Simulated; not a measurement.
## Does relaxation matter for the field gradients of In2O3 with an In vacancy?

Start: a supercell of In2O3 (corundum type, R-3c) built from a structure deposited in the COD, with all atoms left at the host's positions.

Space group R3:H (No. 146); a = 10.9740, c = 14.5100 Å, γ = 120.00°.

| site | Wyckoff | site symmetry | x | y | z |
| --- | --- | --- | --- | --- | --- |
| In1 | 9b | 1 | 0.1667 | 0.8333 | 0.6906 |
| In4 | 3a | 3. | 0.0000 | 0.0000 | 0.1427 |
| In5 | 9b | 1 | 0.1667 | 0.8333 | 0.4760 |
| In8 | 3a | 3. | 0.0000 | 0.0000 | 0.6427 |
| In9 | 9b | 1 | 0.8333 | 0.1667 | 0.3094 |
| In12 | 3a | 3. | 0.0000 | 0.0000 | 0.8573 |
| In13 | 9b | 1 | 0.8333 | 0.1667 | 0.5240 |
| O16 | 9b | 1 | 0.8157 | 0.9823 | 0.5833 |
| O17 | 9b | 1 | 0.3157 | 0.4823 | 0.5833 |
| O18 | 9b | 1 | 0.1490 | 0.1490 | 0.2500 |
| O19 | 9b | 1 | 0.3157 | 0.9823 | 0.5833 |
| O28 | 9b | 1 | 0.1843 | 0.0177 | 0.4167 |
| O29 | 9b | 1 | 0.6843 | 0.5177 | 0.4167 |
| O30 | 9b | 1 | 0.8510 | 0.8510 | 0.7500 |
| O31 | 9b | 1 | 0.6843 | 0.0177 | 0.4167 |

One atom of each set is listed; the run and its k-mesh use a cell of 39 atoms with edges of 7.97, 7.97, 7.97 Å.

Computed with an electronic-structure code: DFT, PBE, plane waves and PAW, scalar-relativistic, 420 eV cutoff, Γ-centred 3×3×3 k-points, Fermi–Dirac smearing 0.01 eV, cell charge -3.

The largest force at the start is 2.7 eV/Å. Relaxing the ions at fixed cell moves them by 0.206 Å at most (atom 4, In) and 0.089 Å rms.

| site | moved (Å) | first shell before | first shell after | V_zz before (10²¹ V/m²) | η before |
| --- | --- | --- | --- | --- | --- |
| In1 | 0.063 | 6 O at 2.12–2.26 Å | 6 O at 2.09–2.26 Å | 5.31 | 0.38 |
| In4 | 0.206 | 6 O at 2.12–2.26 Å | 6 O at 2.14–2.17 Å | 3.70 | 0.00 |
| In5 | 0.037 | 6 O at 2.12–2.26 Å | 6 O at 2.06–2.29 Å | 6.31 | 0.96 |
| In9 | 0.168 | 6 O at 2.12–2.26 Å | 6 O at 2.05–2.34 Å | 4.79 | 0.52 |
| In12 | 0.065 | 6 O at 2.12–2.26 Å | 6 O at 2.12–2.29 Å | 4.84 | 0.00 |
| In13 | 0.065 | 6 O at 2.12–2.26 Å | 6 O at 2.04–2.30 Å | -9.12 | 0.57 |
| O18 | 0.153 | 3 In at 2.12–2.26 Å | 3 In at 2.04–2.14 Å | -7.49 | 0.51 |
| O28 | 0.087 | 3 In at 2.12–2.26 Å | 3 In at 2.06–2.14 Å | 5.71 | 0.94 |
| O29 | 0.071 | 4 In at 2.12–2.26 Å | 4 In at 2.09–2.34 Å | -4.13 | 0.73 |
| O31 | 0.060 | 4 In at 2.12–2.26 Å | 4 In at 2.10–2.30 Å | -5.54 | 0.49 |

Question: What are V_zz and η after the relaxation?

Answer: 

| site | V_zz after | η after | change of V_zz |
| --- | --- | --- | --- |
| In1 | 5.73 | 0.98 | +0.42 |
| In4 | 1.98 | 0.00 | -1.72 |
| In5 | -7.75 | 0.90 | – |
| In9 | -5.49 | 0.73 | – |
| In12 | 7.39 | 0.00 | +2.55 |
| In13 | -13.54 | 0.33 | -4.42 |
| O18 | -8.35 | 0.46 | -0.86 |
| O28 | -6.63 | 0.72 | – |
| O29 | -4.68 | 0.68 | -0.55 |
| O31 | -5.28 | 0.59 | +0.26 |

The largest change of V_zz along a kept axis is on In13, from -9.12 to -13.54. In per cent, |V_zz| changes by -46 to +53 on In, -5 to +13 on O (all sites that start above 0.5, bar those whose gradient vanishes or changes sign or whose main axis turns by over 40°). Where |V_zz| stays above 0.1 and the axes keep their order, η moves most on In1, from 0.38 to 0.98. On In5, O28, In9 the largest principal value lies along another axis in the second run, so the two V_zz can't be compared directly. The table leaves out 5 of the 15 sites, with |V_zz| up to 5.29; their tensors move by 0.91 at most along any direction. The statements above cover all sites. The host's own positions weren't relaxed first, so part of the change far from the defect can be the host's relaxation.

The defect repeats with the cell of 39 atoms, so it feels its images: sites between two images don't show the values beside a lone defect, and zeros or small values of η there can come from the images' arrangement. In and O carry a gradient in the pure host already, so the values there aren't the defect's effect alone. A uniform background compensates the cell's charge. Without spin–orbit coupling (the program notes it for In) the gradients can shift by some per cent, and by up to a factor of two, as the program warns.
Before: The cell keeps the host's lattice, where the PBE pressure is 5 GPa (in a charged cell this depends on the convention for the mean potential). The neighbours have not yet relaxed around the defect (largest force 2.7 eV/Å), so a real crystal will differ.
After: The cell keeps the host's lattice, where the PBE pressure is 6 GPa (in a charged cell this depends on the convention for the mean potential).

Of two timed runs behind this (inputs of 39 atoms), the shorter took 2.5 min of wall time and the longer 6.3 min, on one thread of Arm Neoverse V2. Launch command: `dft run input.yaml --threads 1 --pin off --max-ram 3072MiB --backend cpu --events-out ev --progress --plain --runs-dir out`. The machines were shared, so the times are rough. The program was a development build.
